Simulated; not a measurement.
Here is a calculation.

The input input.yaml:

```yaml
crystal:
  lattice:
    - [0.0, 2.75, 2.75]
    - [2.75, 0.0, 2.75]
    - [2.75, 2.75, 0.0]
  atoms:
    - { symbol: Ba, position: [0.0, 0.0, 0.0] }
    - { symbol: O, position: [0.5, 0.5, 0.5] }
hamiltonian:
  xc: pbesol
  pseudopotentials: { kind: paw }
kpoints:
  mp_grid: { grid: [8, 8, 8] }
scf:
  occupations: { method: fermi_dirac, width: 0.05 }
output:
  forces: true
  stress: true
  eigenvalues: true
relax:
  f_tol: 0.01
  max_steps: 40
  cell: { stress_tol: 0.05 }
```

Potentials or basis: built-in PAW.

Run with:

```console
$ dft run input.yaml --threads 2 --pin off --max-ram 5632MiB --backend cpu --events-out ev --progress --plain --runs-dir out
```

Question: Predict the relaxed volume.

Answer: 20.69 Å³/atom.

Question: Predict the band gap on the k mesh.

Answer: 1.84 eV, direct.

Question: Predict the space group after relaxing (to 0.05 Å).

Answer: Fm-3m (No. 225).

Question: What does it give for the relaxed cell?

Answer: a = 3.882 Å, b = 3.882 Å, c = 3.882 Å, α = 60.00°, β = 60.00°, γ = 60.00°.

The path:
| step | energy change (eV) | largest force (eV/Å) | volume (Å³) |
| --- | --- | --- | --- |
| 1 | 0.0000 | 0.0000 | 41.59 |
| 2 | -0.0007 | 0.0000 | 41.38 |
| 3 | -0.0003 | 0.0000 | 41.38 |

Caveat: the plane-wave basis is chosen anew once the cell has moved, so the energies of steps on either side of that aren't comparable; the pressure holds a Pulay correction of +0.3 GPa for the finite cutoff; spin-orbit coupling is left out, which moves the levels of the heavy elements; the PAW data sets come from PBE, with cores solved anew for the run's functional, which leaves a small shift of forces and pressure. A k mesh can miss the band edges.

Timing: the PBEsol cell relaxation behind this (2 atoms in its input) took 1.1 s of wall time on 2 threads of AMD EPYC 9R45 (Zen 5), with a peak memory of 0.39 GiB. The host was shared with other jobs. The program was a development build.
